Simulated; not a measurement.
**CaCd under changes of volume**

One of the cells (27.637 Å³/atom); the others are scaled copies at fixed shape and fractional positions:

```xyz
2
Lattice="3.8093 0.0000 0.0000 0.0000 3.8093 0.0000 0.0000 0.0000 3.8093" Properties=species:S:1:pos:R:3 pbc="T T T"
Cd    1.9046    1.9046    1.9046
Ca    0.0000    0.0000    0.0000
```

The cell comes from a database or a generator and needn't be the stable form of this composition.

- Program: an electronic-structure code
- Functional: PBE
- Potentials or basis: built-in PAW
- Cutoff: 420 eV (not typed: the program's choice for these potentials)
- k mesh: 7 × 7 × 7
- Occupations: fermi-dirac, width 0.05 eV
- Spin: no spin polarisation

| volume (Å³/atom) | energy over the lowest point (meV/atom) | pressure (GPa) |
| --- | --- | --- |
| 25.979 | ? | ? |
| 26.532 | 14.87 | 2.7 |
| 27.084 | 7.20 | 1.8 |
| 27.637 | 2.36 | 1.0 |
| 28.190 | 0.03 | 0.3 |
| 28.743 | 0.00 | -0.3 |
| 29.295 | 2.02 | -0.8 |

Task: What does the run at 25.979 Å³/atom give?

Result: Energy over the lowest point 25.67 meV/atom; pressure 3.6 GPa.

Worked out: A Birch-Murnaghan fit of order 3 (a polynomial in V^(-2/3)) to the other rows has its minimum at 28.47 Å³/atom with B0 = V·E''(V) = 32 GPa and B' = 4.4. It gives 25.68 meV/atom at 25.979 Å³/atom, against the run's 25.67, and -dE/dV = 3.6 GPa, against 3.6.

Energies are extrapolated to zero smearing.

Cost: 7 timed runs behind this (PBE single point; inputs of 2 atoms) took 0.6 to 0.75 s of wall time each (median 0.61 s), on 2 threads of Arm Neoverse V2. Launch command: `dft run input.yaml --threads 2 --pin off --max-ram 5120MiB --backend cpu --events-out ev --progress --plain --runs-dir out`. The hosts were shared, and the program was a development build.
